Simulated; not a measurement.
# MgIr, space group Pmma: a convergence test of the k-point mesh

Computed with the program's Python interface.

The cells in order, each with its output:

```python
import warnings

import dft as az
import pandas as pd
```

```python
FUNCTIONAL = "r2SCAN"
```

```python
warnings.simplefilter("ignore", az.DeckWarning)
```

```python
xtal = (
    az.Lattice.orthorhombic(4.414035, 3.120437, 4.414186)
    .space_group(51, hermann_mauguin="Pmma")
    .atom("Mg", [0.75, 0.5, 0.76575])
    .atom("Ir", [0.25, 0.0, 0.732282])
)
```

```python
setup = (
    xtal.calculation()
    .functional(FUNCTIONAL)
    .occupations(az.OccupationsMethod.COLD)
    .forces()
    .stress()
)
```

```python
rows = []
for value in [(2, 3, 2), (3, 3, 3), (3, 5, 3), (4, 6, 4), (5, 7, 5), (6, 9, 6)]:
    r = setup.kpoints(mesh=value).run(threads=1, backend="cpu").report
    rows.append((value, r["free_energy_ev"] / len(r["lattice"]["sites"]), r["n_iterations"], sum(r["stress_gpa"][i][i] for i in range(3)) / 3, max(abs(f) for row in r["forces_ev_ang"] for f in row), r["n_kpoints"]))

table = pd.DataFrame(rows, columns=["mesh", "F/atom (eV)", "iterations", "P (GPa)", "max component (eV/A)", "k-points"])
table.round(5)
```

            mesh  F/atom (eV)  iterations  P (GPa)  max component (eV/A)  k-points
    0  (2, 3, 2)  -6937.88767           9 -5.26194               0.22817         8
    1  (3, 3, 3)  -6937.83631           8 -4.37940               0.46812         8
    2  (3, 5, 3)  -6937.85342           7 -4.27294               0.26581        12
    3  (4, 6, 4)  -6937.85600           7 -4.48105               0.04328        36
    4  (5, 7, 5)  -6937.85162           7 -4.21301               0.04033        36
    5  (6, 9, 6)  -6937.85748           7 -4.43374               0.04134        80

```python
# differences from the last row
for row in rows[:-1]:
    shift = 1000 * (row[1] - rows[-1][1])
    print(f"{row[0]}: {shift:+.2f} meV/atom" + ("  (within 1 meV)" if abs(shift) < 1 else ""))
```

    (2, 3, 2): -30.20 meV/atom
    (3, 3, 3): +21.16 meV/atom
    (3, 5, 3): +4.06 meV/atom
    (4, 6, 4): +1.48 meV/atom
    (5, 7, 5): +5.86 meV/atom

Reading the output:
- Spin is left out of this run.
- Pressure is positive in compression.
- Spin-orbit coupling, which matters for elements this heavy, is left out.
- The structure comes from a database of computed cells and needn't be a stable or known phase.
- Shifts are counted from the finest mesh, which is itself no proven limit.
- Wall time of the script: 41 s on 1 thread of Arm Neoverse V2, with other jobs on the host, peak memory 0.66 GiB.
